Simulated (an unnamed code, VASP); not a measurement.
**Sn24SeO47 (Se_O): VASP beside the unnamed code**

Aim: how closely do two programs agree when they are given the same cell, functional and k mesh? The structure shown is the start of the unnamed-code relaxation below; VASP solves that cell, so the two are compared at the walk's first step.

Program: the unnamed code. Level of theory: plane waves, with VASP 6.6.1 beside it; r2SCAN. Results are calculated unless marked as measured.

## Step 1: The structure

The cell holds 72 atoms: 24 Sn, 47 O and 1 Se. Its edges and angles: a = 9.516 Å, b = 9.516 Å, c = 9.602 Å, α = 90.0°, β = 90.0°, γ = 90.0°. It derives from SnO2 (SnO2 (P4_2/mnm)). Nearest the centre at fractional (0.403, 0.597, 0.500): Se72 at 0.05 Å, Sn9 at 2.03 Å, Sn22 at 2.03 Å, Sn24 at 2.08 Å, O52 at 2.63 Å, O66 at 2.88 Å, O47 at 2.90 Å, O32 at 2.90 Å. The cell carries charge +1.

## Step 2: unnamed code: relaxation, r2SCAN

The unnamed code runs on its PAW soft_1 files.

The two programs are compared at the cell with which this relaxation starts, whose forces are those of its first step.

Input file input.yaml:

```yaml
crystal:
  lattice:
    - [9.51550307, 0.0, 0.0]
    - [0.0, 9.51550307, 0.0]
    - [0.0, 0.0, 9.60204439]
  atoms:
    - { symbol: Sn, position: [0.25, 0.25, 0.16666667] }
    - { symbol: Sn, position: [0.0, 0.0, 0.0] }
    - { symbol: O, position: [0.09702862, 0.40297138, 0.16666667] }
    - { symbol: O, position: [0.40297138, 0.09702862, 0.16666667] }
    - { symbol: O, position: [0.15297138, 0.15297138, 0.0] }
    - { symbol: O, position: [0.34702862, 0.34702862, 0.0] }
    - { symbol: Sn, position: [0.25, 0.25, 0.5] }
    - { symbol: Sn, position: [0.0, 0.0, 0.33333333] }
    - { symbol: O, position: [0.09702862, 0.40297138, 0.5] }
    - { symbol: O, position: [0.40297138, 0.09702862, 0.5] }
    - { symbol: O, position: [0.15297138, 0.15297138, 0.33333333] }
    - { symbol: O, position: [0.34702862, 0.34702862, 0.33333333] }
    - { symbol: Sn, position: [0.25, 0.25, 0.83333333] }
    - { symbol: Sn, position: [0.0, 0.0, 0.66666667] }
    - { symbol: O, position: [0.09702862, 0.40297138, 0.83333333] }
    - { symbol: O, position: [0.40297138, 0.09702862, 0.83333333] }
    - { symbol: O, position: [0.15297138, 0.15297138, 0.66666667] }
    - { symbol: O, position: [0.34702862, 0.34702862, 0.66666667] }
    - { symbol: Sn, position: [0.25, 0.75, 0.16666667] }
    - { symbol: Sn, position: [0.0, 0.5, 0.0] }
    - { symbol: O, position: [0.09702862, 0.90297138, 0.16666667] }
    - { symbol: O, position: [0.40297138, 0.59702862, 0.16666667] }
    - { symbol: O, position: [0.15297138, 0.65297138, 0.0] }
    - { symbol: O, position: [0.34702862, 0.84702862, 0.0] }
    - { symbol: Sn, position: [0.25, 0.75, 0.5] }
    - { symbol: Sn, position: [0.0, 0.5, 0.33333333] }
    - { symbol: O, position: [0.09702862, 0.90297138, 0.5] }
    - { symbol: Se, position: [0.40297138, 0.59702862, 0.5] }
    - { symbol: O, position: [0.15297138, 0.65297138, 0.33333333] }
    - { symbol: O, position: [0.34702862, 0.84702862, 0.33333333] }
    - { symbol: Sn, position: [0.25, 0.75, 0.83333333] }
    - { symbol: Sn, position: [0.0, 0.5, 0.66666667] }
    - { symbol: O, position: [0.09702862, 0.90297138, 0.83333333] }
    - { symbol: O, position: [0.40297138, 0.59702862, 0.83333333] }
    - { symbol: O, position: [0.15297138, 0.65297138, 0.66666667] }
    - { symbol: O, position: [0.34702862, 0.84702862, 0.66666667] }
    - { symbol: Sn, position: [0.75, 0.25, 0.16666667] }
    - { symbol: Sn, position: [0.5, 0.0, 0.0] }
    - { symbol: O, position: [0.59702862, 0.40297138, 0.16666667] }
    - { symbol: O, position: [0.90297138, 0.09702862, 0.16666667] }
    - { symbol: O, position: [0.65297138, 0.15297138, 0.0] }
    - { symbol: O, position: [0.84702862, 0.34702862, 0.0] }
    - { symbol: Sn, position: [0.75, 0.25, 0.5] }
    - { symbol: Sn, position: [0.5, 0.0, 0.33333333] }
    - { symbol: O, position: [0.59702862, 0.40297138, 0.5] }
    - { symbol: O, position: [0.90297138, 0.09702862, 0.5] }
    - { symbol: O, position: [0.65297138, 0.15297138, 0.33333333] }
    - { symbol: O, position: [0.84702862, 0.34702862, 0.33333333] }
    - { symbol: Sn, position: [0.75, 0.25, 0.83333333] }
    - { symbol: Sn, position: [0.5, 0.0, 0.66666667] }
    - { symbol: O, position: [0.59702862, 0.40297138, 0.83333333] }
    - { symbol: O, position: [0.90297138, 0.09702862, 0.83333333] }
    - { symbol: O, position: [0.65297138, 0.15297138, 0.66666667] }
    - { symbol: O, position: [0.84702862, 0.34702862, 0.66666667] }
    - { symbol: Sn, position: [0.75, 0.75, 0.16666667] }
    - { symbol: Sn, position: [0.5, 0.5, 0.0] }
    - { symbol: O, position: [0.59702862, 0.90297138, 0.16666667] }
    - { symbol: O, position: [0.90297138, 0.59702862, 0.16666667] }
    - { symbol: O, position: [0.65297138, 0.65297138, 0.0] }
    - { symbol: O, position: [0.84702862, 0.84702862, 0.0] }
    - { symbol: Sn, position: [0.75, 0.75, 0.5] }
    - { symbol: Sn, position: [0.5, 0.5, 0.33333333] }
    - { symbol: O, position: [0.59702862, 0.90297138, 0.5] }
    - { symbol: O, position: [0.90297138, 0.59702862, 0.5] }
    - { symbol: O, position: [0.65297138, 0.65297138, 0.33333333] }
    - { symbol: O, position: [0.84702862, 0.84702862, 0.33333333] }
    - { symbol: Sn, position: [0.75, 0.75, 0.83333333] }
    - { symbol: Sn, position: [0.5, 0.5, 0.66666667] }
    - { symbol: O, position: [0.59702862, 0.90297138, 0.83333333] }
    - { symbol: O, position: [0.90297138, 0.59702862, 0.83333333] }
    - { symbol: O, position: [0.65297138, 0.65297138, 0.66666667] }
    - { symbol: O, position: [0.84702862, 0.84702862, 0.66666667] }
  host:
    repeats: [2, 2, 3]
    atoms:
      - { symbol: Sn, position: [0.5, 0.5, 0.5] }
      - { symbol: Sn, position: [0.0, 0.0, 0.0] }
      - { symbol: O, position: [0.19405723, 0.80594277, 0.5] }
      - { symbol: O, position: [0.80594277, 0.19405723, 0.5] }
      - { symbol: O, position: [0.30594277, 0.30594277, 0.0] }
      - { symbol: O, position: [0.69405723, 0.69405723, 0.0] }
total_charge: 1
basis:
  ecutwfc: 500
  xc_grid: 2
hamiltonian:
  xc: r2scan
  pseudopotentials: { kind: paw, paw: { folder: soft_1 } }
kpoints:
  mp_grid: { grid: [1, 1, 1], shift: [0.25, 0.25, 0.25] }
magnetization:
  spin_polarized: true
  initial_magnetization: 1
  spin_locking: { lock_magnetization: hard }
scf:
  occupations: { method: fixed }
  max_iter: 100
output:
  forces: true
  charged_corrections:
    epsilon: [4.6, 4.6, 4.91]
    static_epsilon: [13.48, 13.48, 10.42]
    defect_position: [0.402971, 0.597029, 0.5]
relax:
  f_tol: 0.02
  max_steps: 80
  random_displacement: { amplitude: 0.05, seed: 2845 }
checkpoint:
  write: "../qp1_M1.relax.run"
  compress: false
  write_wavefunctions: true
  write_every: 100000
```

Command:

```
> dft run input.yaml --threads 4 --pin off --max-ram 15073MiB --backend cpu --events-out ev --progress --plain --runs-dir out
```

Numbers of over 12 decimals in the logs are rounded to 6 here.

Output:

```text
Warning: This run holds its total moment fixed (magnetization.spin_locking.lock_magnetization: hard) and mixes its density by anderson or broyden (scf.mixing.algorithm, typed or taken by auto). Slabs with a fixed moment have converged under broyden above another state at the same moment, at the default mixing steps and at smaller ones, and under scf.lower_state_search: standard, light or off a state that such a mixer [...]
Engine: dft, x86_64-unknown-linux-gnu
Pseudopotentials: kind: paw
Pseudopotential: Sn, paw, valence charge 14, recommended cutoff 500 eV (meta_gga), soft_1/Sn.paw
Pseudopotential: O, paw, valence charge 6, recommended cutoff 500 eV (meta_gga), soft_1/O.paw
Pseudopotential: Se, paw, valence charge 16, recommended cutoff 500 eV (meta_gga), soft_1/Se.paw
Functional definition: r2SCAN
  parameter k0 = 0.174
  parameter k1 = 0.065
  parameter a1 = 4.9479
  exchange = r2scan_x(k0 = k0, k1 = k1, a1 = a1)
  correlation = r2scan_c
Crystal: 72 atoms, lattice volume = 869.415 Å³
Basis set: ecut = 500 eV, 22119 PW (Γ), exchange–correlation on 144×144×144 points (8 copies of the dense FFT grid, shifted against one another)
Bands: 389, of which v1, the nominal top of the filled ones, is band 317 counted from 1 (316 counted from 0)
Symmetry: 1 space group operations
k-points: 1
Non-local potential: Sn, projectors of the file, l = 0: 2, l = 1: 2, l = 2: 2, l = 3: 1
Non-local potential: O, projectors of the file, l = 0: 2, l = 1: 2, l = 2: 1
Non-local potential: Se, projectors of the file, l = 0: 2, l = 1: 2, l = 2: 3, l = 3: 1
PAW form: soft (Blöchl's): semilocal exchange-correlation on the pseudo side does not see the compensation charge
PAW frozen core: Sn, regenerated for the run's functional (the file was generated under x = pbe(κ = 0.804, μ = 0.219515), c = pbe(β = 0.066725))
PAW frozen core: O, regenerated for the run's functional (the file was generated under x = pbe(κ = 0.804, μ = 0.219515), c = pbe(β = 0.066725))
PAW frozen core: Se, regenerated for the run's functional (the file was generated under x = pbe(κ = 0.804, μ = 0.219515), c = pbe(β = 0.066725))
PAW one-centre angular grid: Sn, 590 points (default); XC on 160 Gauss nodes
PAW one-centre angular grid: O, 302 points (default); XC on 160 Gauss nodes
PAW one-centre angular grid: Se, 590 points (default); XC on 160 Gauss nodes
Initial density: superposition of atomic densities (chi_scale 0.1, normalization cell, long waves kept (reshape's long-wave potential 0.37 eV rms))
Starting moments: Σ|m| = 1 μB on 72 of 72 sites
Initial wavefunctions: pseudopotential atomic-orbital guess
Functional: x = r2scan, c = r2scan; τ floored in thin density (d = 2e-4 eV/Å³)
SCF iter   1: F=—  HF=-177143.522071 eV  |F-HF|=—  |Δ(HF+E_count)|=         —  Δρ=4.23e-2 (↑4.23e-2 ↓4.21e-2)  dr2=5.23e1  dr2_τ=1.50e0  dr2_m=1.12e-1  M=1.000 μB ∫|m|=1.062 μB  β_m=1.20  ethr=3.10e-3  ⟨swp⟩=5.0  Hψ=2641  notcnv=0  defer=136
preconditioner: auto → Resta (q_TF=auto, 2.588 Å⁻¹)  ε∞=3.2  [insulator: Δε(μ)=0.219 eV  Ē_g=21.026 eV  n_scr=250 (ndim 8)  ℏωp=31.4 eV  f_vac=0.000  ε∞_Penn≈3.2]
spin=Collinear: Resta preconditioning applied to the charge; magnetization (m = ρ↑ − ρ↓) channel mixes plain (no charge-response kernel on spin).
SCF iter   2: F=—  HF=-177138.672213 eV  |F-HF|=—  |Δ(HF+E_count)|=    4.85e0  Δρ=2.75e-2 (↑2.75e-2 ↓2.74e-2)  dr2=2.02e1  dr2_τ=1.29e-1  dr2_m=3.35e-2  M=1.000 μB ∫|m|=1.177 μB  β_m=1.20  ethr=3.10e-3  ⟨swp⟩=3.0  Hψ=1485  notcnv=0  defer=139  κ⁻¹=1.0e0(r=1)
SCF iter   3: F=—  HF=-177138.332331 eV  |F-HF|=—  |Δ(HF+E_count)|=   3.40e-1  Δρ=1.39e-2 (↑1.38e-2 ↓1.39e-2)  dr2=3.75e0  dr2_τ=4.71e-2  dr2_m=1.54e-2  M=1.000 μB ∫|m|=1.206 μB  β_m=1.20  ethr=3.10e-3  ⟨swp⟩=3.0  Hψ=1272  notcnv=0  defer=141  κ⁻¹=1.1e-1(r=2)
SCF iter   4: F=—  HF=-177138.547251 eV  |F-HF|=—  |Δ(HF+E_count)|=   2.15e-1  Δρ=6.96e-3 (↑6.96e-3 ↓6.92e-3)  dr2=7.69e-1  dr2_τ=1.82e-2  dr2_m=3.78e-3  M=1.000 μB ∫|m|=1.201 μB  β_m=1.20  ethr=5.92e-4  ⟨swp⟩=3.5  Hψ=1281  notcnv=0  defer=141  κ⁻¹=2.3e-2(r=3)
SCF iter   5: F=—  HF=-177138.631655 eV  |F-HF|=—  |Δ(HF+E_count)|=   8.44e-2  Δρ=2.88e-3 (↑2.85e-3 ↓2.88e-3)  dr2=1.47e-1  dr2_τ=3.96e-3  dr2_m=1.78e-3  M=1.000 μB ∫|m|=1.185 μB  β_m=1.20  ethr=1.21e-4  ⟨swp⟩=2.0  Hψ=1166  notcnv=0  defer=141  κ⁻¹=6.8e-3(r=4)
[...]
--- Relaxed structure (11 steps of the walk, 11 accepted, 0 SCFs on fresh bases) ---
  F+E_penalty+E_count = -177147.11880544 eV   max|allowed force component| = 4.946e-3 eV/Å
  atoms:
    - { symbol: Sn, position: [0.249802, 0.249115, 0.165858] }
    - { symbol: Sn, position: [0.00397354, -0.00462071, 0.00031942] }
    - { symbol: O, position: [0.097911, 0.402343, 0.167869] }
    - { symbol: O, position: [0.405846, 0.100424, 0.164854] }
    - { symbol: O, position: [0.154306, 0.150515, 0.000205792] }
    - { symbol: O, position: [0.343968, 0.350498, 0.000296938] }
    - { symbol: Sn, position: [0.249363, 0.248964, 0.500298] }
    - { symbol: Sn, position: [-0.00758711, 0.00838393, 0.328916] }
    - { symbol: O, position: [0.097580, 0.402495, 0.500312] }
    - { symbol: O, position: [0.405501, 0.099340, 0.500306] }
    - { symbol: O, position: [0.152418, 0.153152, 0.333243] }
    - { symbol: O, position: [0.348922, 0.345410, 0.333441] }
    - { symbol: Sn, position: [0.250013, 0.249352, 0.834630] }
    - { symbol: Sn, position: [-0.00748192, 0.00847711, 0.671727] }
    - { symbol: O, position: [0.098031, 0.402391, 0.832726] }
    - { symbol: O, position: [0.405856, 0.100476, 0.835724] }
    - { symbol: O, position: [0.152512, 0.153283, 0.667412] }
    - { symbol: O, position: [0.349149, 0.345817, 0.666920] }
    - { symbol: Sn, position: [0.250179, 0.749920, 0.167583] }
    - { symbol: Sn, position: [0.00181175, 0.499405, 0.000330015] }
    - { symbol: O, position: [0.092587, 0.900530, 0.168985] }
    - { symbol: O, position: [0.406754, 0.597260, 0.169539] }
    - { symbol: O, position: [0.156745, 0.651048, 0.000286552] }
    - { symbol: O, position: [0.344721, 0.847667, 0.000286587] }
    - { symbol: Sn, position: [0.214531, 0.774586, 0.500278] }
    - { symbol: Sn, position: [-0.00112446, 0.498091, 0.332579] }
    - { symbol: O, position: [0.074370, 0.916230, 0.500314] }
    - { symbol: Se, position: [0.427838, 0.640132, 0.500076] }
    - { symbol: O, position: [0.148523, 0.655716, 0.333919] }
    - { symbol: O, position: [0.329988, 0.862914, 0.332303] }
    - { symbol: Sn, position: [0.250208, 0.750002, 0.832978] }
    - { symbol: Sn, position: [-0.00112848, 0.498084, 0.668098] }
    - { symbol: O, position: [0.092467, 0.900424, 0.831649] }
    - { symbol: O, position: [0.406985, 0.597458, 0.830879] }
    - { symbol: O, position: [0.148799, 0.655510, 0.666611] }
    - { symbol: O, position: [0.329804, 0.863093, 0.668265] }
    - { symbol: Sn, position: [0.752752, 0.245848, 0.163993] }
    - { symbol: Sn, position: [0.500289, -0.00237566, 0.000303805] }
    - { symbol: O, position: [0.599306, 0.394470, 0.153641] }
[...]
- { symbol: Sn, position: [0.750202, 0.246984, 0.500316] }
    - { symbol: Sn, position: [0.496941, 0.000623873, 0.332267] }
[...]
- { symbol: Sn, position: [0.752718, 0.245781, 0.836649] }
    - { symbol: Sn, position: [0.496932, 0.000595273, 0.668372] }
[...]
- { symbol: Sn, position: [0.751273, 0.749706, 0.166223] }
    - { symbol: Sn, position: [0.494331, 0.505987, 0.000264054] }
[...]
- { symbol: Sn, position: [0.755812, 0.749255, 0.500488] }
    - { symbol: Sn, position: [0.516390, 0.479752, 0.319954] }
    - { symbol: O, position: [0.587918, 0.891029, 0.500370] }
    - { symbol: O, position: [0.909592, 0.599895, 0.500337] }
    - { symbol: O, position: [0.666982, 0.641293, 0.331827] }
    - { symbol: O, position: [0.842575, 0.852547, 0.333216] }
    - { symbol: Sn, position: [0.751474, 0.749759, 0.834600] }
    - { symbol: Sn, position: [0.517004, 0.480149, 0.680574] }
    - { symbol: O, position: [0.591416, 0.896595, 0.831594] }
    - { symbol: O, position: [0.906398, 0.598508, 0.835116] }
    - { symbol: O, position: [0.667692, 0.641134, 0.669295] }
    - { symbol: O, position: [0.842701, 0.852672, 0.667514] }
```

Wall time 8.8 min (4 threads of Intel Xeon 6975P-C (Granite Rapids), shared host); peak memory 5.1 GiB.

Reading the cycles: dr2 is the Hartree energy of the density residual (eV), the measure of convergence; HF is the Harris–Foulkes estimate of the energy, which meets the free energy F at convergence.

(Continued in part 2 of 2.)

[Lines on the potential files, build, host, timing and source positions are cut from VASP's logs without a mark.]

[Logs are printed without paths, hosts, clocks, repeated set-up lines and the standing remarks that a program may print on its own settings, such as how far it seeks lower states.]

[Hosts, paths, dates, database ids (printed as entryN), source tags and the programs' standing remarks are cut or masked in the printed files.]

[VASP runs that did not converge can be left out without a line of their own.]
